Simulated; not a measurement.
# NiS (R3m): equation of state

The task here is to estimate one member of a computed series from the others.

Program: an electronic-structure code. Level of theory: DFT PBE, scalar-relativistic, plane waves, PAW. These are calculated values, not measurements.

Spin polarisation is switched off on purpose; where the compound carries moments, volume, stiffness and gap are then not the real material's.

### Starting point

The structure is trigonal, space group R3m (No. 160). The conventional cell has a = 9.573 Å, b = 9.573 Å, c = 3.144 Å, α = 90.00°, β = 90.00°, γ = 120.00°. Ni (site symmetry m) is surrounded by 5 S at 2.25 to 2.36 Å and 2 Ni at 2.53 Å. Around S (site symmetry m) lie 5 Ni at 2.25 to 2.36 Å.

As a file:

```cif
data_structure
_symmetry_space_group_name_H-M 'R3m:H'
_symmetry_Int_Tables_number 160
_cell_length_a 9.5733
_cell_length_b 9.5733
_cell_length_c 3.1436
_cell_angle_alpha 90.000
_cell_angle_beta 90.000
_cell_angle_gamma 120.000
_cell_volume 249.50
loop_
_atom_site_label
_atom_site_type_symbol
_atom_site_symmetry_multiplicity
_atom_site_Wyckoff_symbol
_atom_site_fract_x
_atom_site_fract_y
_atom_site_fract_z
_atom_site_occupancy
Ni1 Ni 9 b 0.24524 0.75476 0.75681 1
S1 S 9 b 0.11206 0.88794 0.61425 1
```

This cell comes from an earlier session at PBE: 13.861 Å³/atom at -0.01 GPa, on a 10×10×10 mesh.

Volume factors to run: 0.980, 1.020, 0.960, 1.040.

Set-up of the first run:

Input file input.yaml:

```yaml
crystal:
  lattice:
    - [4.7545250533, 2.7450263194, 1.0408264032]
    - [-4.7545250533, 2.7450263194, 1.0408264032]
    - [0.0, -5.4900526388, 1.0408264034]
  atoms:
    - { symbol: Ni, position: [0.0020516159, 0.2663334051, 0.0020516159] }
    - { symbol: Ni, position: [0.0020516159, 0.0020516159, 0.2663334051] }
    - { symbol: Ni, position: [0.2663334051, 0.0020516159, 0.0020516159] }
    - { symbol: S, position: [0.7263161917, 0.3901309798, 0.7263161917] }
    - { symbol: S, position: [0.7263161917, 0.7263161917, 0.3901309798] }
    - { symbol: S, position: [0.3901309798, 0.7263161917, 0.7263161917] }
basis:
  ecutwfc: 420
  ecutrho_ratio: 4
kpoints:
  mp_grid: { grid: [10, 10, 10] }
hamiltonian:
  xc: pbe
scf:
  occupations: { method: gaussian, width: 0.05 }
output:
  forces: true
  stress: true
  eigenvalues: true
relax:
  f_tol: 0.01
  max_steps: 40
  cell: { stress_tol: 0.1, fix: [volume] }
```

Command:

```bash
$ dft run input.yaml --threads 2 --pin off --max-ram 5120MiB --backend cpu --events-out ev --progress --plain --runs-dir out
```

Steps of the session up to this table: At 0.980 of the relaxed volume; Volume × 1.020; Volume × 0.960; Volume × 1.040.

One table of the session follows, with a row left open; its other results are not shown here.

```
volume (Å³/atom)  energy (meV/atom)  pressure (GPa)
          13.307               9.20            5.56
          13.584               2.20            2.61
          13.861               0.00           -0.01
          14.139                  ?               ?
          14.416               7.87           -4.35
```

Estimate the missing values for volume (Å³/atom) = 14.139.

Worked estimate for «energy (meV/atom)». A straight line through the neighbours (13.861, 0.00) and (14.416, 7.87) gives 0.00 + (7.87 − 0.00) × (14.139 − 13.861) / (14.416 − 13.861) = 3.94; a parabola fitted to 3 rows on both sides gives 1.89.

As computed: energy (meV/atom): 2.06; pressure (GPa): -2.32. In «energy (meV/atom)» the line misses by +1.88 and the parabola by -0.17.

volume (Å³/atom), energy (meV/atom) and a bar:
```
    13.31        9.2 ##############################
    13.58        2.2 #######
    13.86        0.0 
    14.14        2.1 #######
    14.42        7.9 ##########################
```

Run times: 5 of the runs behind this (inputs of 6 atoms) needed 1.7 to 3.1 min of wall time each (median 1.9 min), on 2 threads of Arm Neoverse V1. The hosts were shared, so the times are rough. The program was a development build.
